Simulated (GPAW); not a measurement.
Runs of GPAW 26.7.0 on BiClO. It takes space group P4/nmm (No. 129, tetragonal). Conventional cell: a = 3.886 Å, b = 3.886 Å, c = 7.349 Å, α = 90.00°, β = 90.00°, γ = 90.00°. Bi (site symmetry 4mm) is surrounded by 4 O at 2.31 Å. Cl (site symmetry 4mm) has 5 Bi at 3.06 to 3.50 Å and 4 O at 3.24 Å and 4 Cl at 3.50 Å as nearest neighbours. O (site symmetry -4m2) has 4 Bi at 2.31 Å as nearest neighbours. 

```tsv
task	level	potentials or basis	k mesh	band path	band points	gap on the mesh (eV)	pressure (GPa)	largest force (eV/Å)
single point	TB-mBJ	GPAW PAW data sets for LDA (gpaw-data 1.2.1), pw	6 × 6 × 4	-	-	3.60	-	-
band structure	PBEsol	PAW data sets generated in the run's folder for this functional, pw	5 × 5 × 3	GXMGZRAZ,XR,MA	100	2.60	-0.5	0.09
single point	PBEsol	PAW data sets generated in the run's folder for this functional, pw	7 × 7 × 4	-	-	(a)	-0.5	0.09
band structure	LDA	the program's PAW data sets (release 1.2.1) made for this functional, pw	5 × 5 × 3	GXMGZRAZ,XR,MA	100	(b)	-3.5	0.16
```

Alike in all rows: no spin polarisation; cell as given; cutoff (eV) 800; smearing fermi-dirac 0.05 eV.

Problem. Fill in the values left out.

Solution. (a) 2.48; (b) 2.57.

Caveats: spin-orbit coupling is left out, which as a rule narrows the gap of such compounds by several tenths of an eV; the mesh misses the band edges, which the band path finds closer together (some runs); a model potential gives levels but no total energy (some runs); the PAW data sets were made with another functional, which shifts forces and pressure a little (some runs); an odd mesh through Γ misses points on the zone boundary, where band edges often lie (some runs).

A k mesh can miss the band edges, and the runs leave out spin-orbit coupling on Bi.

Runs at the PBE level aren't shown here.

Wall time of the runs with 6 atoms in the input: PBEsol single point, 2.8 min; LDA band structure, 7.3 min; PBEsol band structure, 7.4 min; TB-mBJ single point, 23 min. They ran on one thread of Arm Neoverse V2 or Intel Xeon at 2.5 GHz (Skylake/Cascade Lake). This isn't a like-for-like benchmark. The hosts were shared with other jobs, which can slow a run.
